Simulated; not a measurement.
**Settings and field gradients in Sr2CaTeO6**

Cell: a structure deposited in the COD, its atoms then relaxed with r2SCAN in this cell.

```
CELL_PARAMETERS angstrom
5.79919 0.00000 0.00000
0.00000 5.83756 0.00000
-5.77129 0.00000 8.21744
ATOMIC_POSITIONS crystal
Sr 0.25774 0.46481 0.75001
Sr 0.74226 0.96481 0.74999
Sr 0.74226 0.53519 0.24999
Sr 0.25774 0.03519 0.25001
Ca 0.00000 0.50000 0.00000
Ca 0.00000 0.00000 0.50000
Te 0.50000 0.00000 0.00000
Te 0.50000 0.50000 0.50000
O 0.35450 0.26639 0.04281
O 0.64550 0.76639 0.45719
O 0.64550 0.73361 0.95719
O 0.35450 0.23361 0.54281
O 0.27353 0.80695 0.03808
O 0.72647 0.30695 0.46192
O 0.72647 0.19305 0.96192
O 0.27353 0.69305 0.53808
O 0.19596 0.02167 0.77221
O 0.80404 0.52167 0.72779
O 0.80404 0.97833 0.22779
O 0.19596 0.47833 0.27221
```

Atom numbers follow the list; atoms alike are taken as one site, whose name carries the number of the first.

Reference run. Method: Kohn–Sham DFT, r2SCAN, plane waves and PAW, scalar-relativistic, 500 eV cutoff, Γ-centred 5×4×3 k-points, Fermi–Dirac smearing 0.02 eV.

It gives V_zz (10²¹ V/m²) O17 10.00 (η 0.08), Sr -4.66 (η 0.41), Te 0.59 (η 0.95), among others. Each of these runs changes the input as listed (caps on SCF iterations aside):

A. hamiltonian.xc: r2scan → rpbe; hamiltonian.pseudopotentials: {kind: paw} → {kind: paw, source: jth}; kpoints.mp_grid.shift: not typed → [0.5, 0.5, 0.5]
B. crystal.symmetry: not typed → {detect: false}
C. scf.mixing.preconditioner: not typed → none; kpoints.mp_grid.grid: [5, 4, 3] → [2, 2, 2]; basis.xc_grid: not typed → 4
D. magnetization: not typed → {spin_polarized: true, spin_orbit: true}; hamiltonian.pseudopotentials: {kind: paw} → {kind: nc}

**Question.** Which of these changes matter for the gradients?

**Answer.** 

| run | O17 V_zz (η) | Sr V_zz (η) | Te V_zz (η) | largest change of a gradient tensor, all atoms | note |
| --- | --- | --- | --- | --- | --- |
| A | 10.85 (0.07) | -4.49 (0.41) | -0.44 (0.44) | 0.86 | converged; another functional; another set of PAW files; cutoff taken 1380 eV; on Te the largest value lies along another axis |
| B | 10.00 (0.08) | -4.66 (0.41) | 0.59 (0.95) | 0.00 | converged |
| C | 10.04 (0.08) | -4.69 (0.40) | -0.60 (0.95) | 0.05 | converged; mesh coarser than the reference's; on Te the largest value lies along another axis |
| D | – | – | – | – | refused: 3 input errors — fix all and re-run |

Run A moves them most, on O9 (V_zz from 9.97 to 10.83); against its own size the tensor moves most on Te among sites above 0.3 (by 0.31, V_zz from 0.59 to -0.44). Run D holds spin-orbit coupling on scalar files.

Run A changes hamiltonian.xc, hamiltonian.pseudopotentials, kpoints.mp_grid.shift together, so the table can't tell their shares apart.

Run C changes kpoints.mp_grid.grid, basis.xc_grid together, so the table can't tell their shares apart.

On the reference run: Without spin–orbit coupling the gradients at and beside Te can be off by some per cent, at some sites by more.

Timing: 4 of the runs behind this (inputs of 20 atoms) needed 12 s to 2.2 min of wall time each, on 4 threads of Arm Neoverse V2. Launch command: `dft run input.yaml --threads 4 --pin off --max-ram 8192MiB --backend cpu --events-out ev --progress --plain --runs-dir out`. The hosts were shared, so the times are rough. The program was a development build.
